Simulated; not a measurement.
A (010) slab of SnS (Cmcm (No. 63)), 8 planes, outer planes S (top) and S (bottom), with 8 atoms (Sn4S4) in a surface cell of A = 16.963 Å², as cut from the bulk:

```xyz
8
Lattice="4.1182 0.0000 0.0000 0.0000 4.1191 0.0000 0.0000 0.0000 24.4961" Properties=species:S:1:pos:R:3 pbc="T T T"
S     0.0000    1.0298    7.5000
Sn    2.0591    3.0893    7.7766
Sn    2.0591    1.0298   10.8098
S     0.0000    3.0893   11.0863
S     2.0591    1.0298   13.4098
Sn    0.0000    3.0893   13.6864
Sn    0.0000    1.0298   16.7196
S     2.0591    3.0893   16.9961
```

Method: DFT PBE, scalar-relativistic, plane waves, PAW. Cutoff 420 eV; k points 9×9×1 on the computed 8-atom cell (Γ-centred); Gaussian smearing, width 0.05 eV; no spin polarisation. The cell repeats along c with a dipole correction in the vacuum.

Against the same 8 atoms in the bulk, the slab as cut lies 1.621 eV higher and the relaxed slab 1.601 eV higher.

(1) Work out the surface energy before and after relaxation.

(2) What is the ideal work of this cut, per area?

Answers

(1) The slab has two faces, so γ = (E_slab − N·E_bulk)/(2A), the mean of both. As cut: 1.621/(2 × 16.963) = 0.0478 eV/Å², and 1 eV/Å² = 16.02 J/m², so γ = 0.77 J/m². Relaxed: 1.601/(2 × 16.963) = 0.0472 eV/Å² = 0.76 J/m². Relaxation recovers 1.2 % of the cost of cutting.

(2) Griffith's ideal work is 2γ: 1.53 J/m² if the new faces stay rigid, 1.51 J/m² if they relax. Other cuts parallel to this plane can cost less. One thickness was run, 8 planes, so γ can still shift with it.

The reference crystal is a form of SnS, which isn't its usual structure.

The coordinates show that this cut runs through a SnS double layer, not through the wider gap between layers. Each new face therefore loses the short Sn–S bonds along the normal, and the 0.77 J/m² is mainly the price of breaking polar covalent bonds rather than of separating weakly bound sheets. A cut through the gap would leave those bonds whole and should cost clearly less, so the ideal work found here doesn't measure how easily the crystal cleaves. The cost stays moderate probably because every surface atom keeps its four in-plane neighbours and both elements are exposed on each face, which avoids a strongly polar termination.

The 1.2 % gain on relaxation doesn't prove that the surface is content with its bulk-like shape. In the slab as cut, mirror planes cancel the lateral forces, so a relaxation from these positions can shift atoms only along the normal. The sideways off-centring that the Sn(II) lone pair favours in ordinary SnS would need a start with broken symmetry, and could lower the energy further.

Wall-clock times, where recorded: PBE cell relaxation (4 atoms), 22 s on 4 threads; PBE single point (2 runs, 4 to 8 atoms), 18 to 63 s each on 1 to 4 threads; PBE relaxation (8 atoms), 3.7 min on one thread. They ran on Arm Neoverse V2 or Intel Xeon Platinum 8259CL (Skylake/Cascade Lake). Launch command of the longest: `dft run input.yaml --threads 1 --pin off --max-ram 2560MiB --backend cpu --events-out ev --progress --plain --runs-dir out`. This isn't a like-for-like benchmark. The hosts were shared, so the times are rough. The program was a development build.
